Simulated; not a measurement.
Input and command of a calculation (plane waves; scalar-relativistic PAW potentials unless the input names others):

```yaml
crystal:
  lattice:
    - [-1.75, 1.75, 1.75]
    - [1.75, -1.75, 1.75]
    - [1.75, 1.75, -1.75]
  atoms:
    - { symbol: Li, position: [0.0, 0.0, 0.0] }
basis:
  ecutwfc: 420
kpoints:
  mp_grid: { grid: [22, 22, 22] }
hamiltonian:
  xc: lda
scf:
  occupations: { method: gaussian, width: 0.15 }
  mixing: { algorithm: broyden, beta: 0.95, ndim: 1, preconditioner: none }
  max_iter: 80
output:
  forces: true
  eigenvalues: true
  stress: true
```

```bash
dft run input.yaml --threads 1 --pin off --max-ram 1228MiB --backend cpu --events-out ev --progress --plain --runs-dir out
```

Abridged log:
```
Basis set: ecut = 420 eV, 429 PW (Γ)
Bands: 6, of which v1, the nominal top of the filled ones, is band 2 counted from 1 (1 counted from 0)
Symmetry: 48 space group operations
k-points: 328 of 10648
SCF iter   1: F=—  HF=-201.634912 eV  |F-HF|=—  |Δ(HF+E_count)|=         —  Δρ=4.26e-3  dr2=1.04e-3  ethr=1.77e-3  ⟨swp⟩=3.5  Hψ=14953  notcnv=0
SCF iter   2: F=—  HF=-201.630784 eV  |F-HF|=—  |Δ(HF+E_count)|=   4.13e-3  Δρ=7.12e-4  dr2=4.43e-5  ethr=3.47e-5  ⟨swp⟩=2.1  Hψ=5629  notcnv=0  defer=18  κ⁻¹=1.0e0(r=1)
SCF iter   3: F=—  HF=-201.630650 eV  |F-HF|=—  |Δ(HF+E_count)|=   1.34e-4  Δρ=1.41e-5  dr2=4.74e-8  ethr=3.33e-9  ⟨swp⟩=3.8  Hψ=11489  notcnv=0  κ⁻¹=1.0e0(r=1)
SCF iter   4: F=-201.630650 eV  HF=-201.630650 eV  |F-HF|=4.38e-10  |Δ(HF+E_count)|=   2.16e-8  Δρ=1.36e-6  dr2=3.81e-10  ethr=1.58e-9  ⟨swp⟩=2.0  Hψ=5214  notcnv=0
SCF 1 converged in 4 iterations: F = -201.630650 eV  dr2 = 3.81e-10
SCF converged after 4 iterations
Stability not checked: this state was not tested for a lower state beside it, because the mixer in use, unlike msr1, does not test its closes by its own steps (another_mixer; see scf.mixing.algorithm and scf.lower_state_search)
Free energy (F): -201.630650 eV
Harris-Foulkes:  -201.630650 eV  (|F-HF|=4.38e-10)
Internal energy: -201.625243 eV  (E = F + TS)
E sigma→0 (E₀):  -201.627947 eV
Entropy (-TS):   -0.005407 eV (-5.407 meV/atom)
Fermi energy:    0.746344 eV
--- Forces (eV/Å), atoms counted from 1 ---
  atom   1  Li     0.00000000     0.00000000     0.00000000
--- Stress (GPa, compression-positive) ---
       -1.477725       0.000000       0.000000
        0.000000      -1.477725       0.000000
        0.000000       0.000000      -1.477725
  P = ⅓ Tr σ = -1.4777 GPa (-14.777 kbar)
```

One setting here is unusual or wrong in general: mixing far too strong (scf.mixing: not typed → {"algorithm": "broyden", "beta": 0.95, "ndim": 1, "preconditioner": "none"}). For this cell it did little harm to the result: the run converged in 4 SCF iterations (reference: 6) with an energy at zero smearing within 0.01 meV/atom of the reference's, pressure -1.48 GPa, largest force 0.000 eV/Å, no gap on the mesh. A reference run from the same start on usual settings converged with pressure -1.48 GPa, largest force 0.000 eV/Å, no gap on the mesh.

Time: 4.3 s on 1 thread of Arm Neoverse N1, on a shared host, peak memory 0.33 GiB.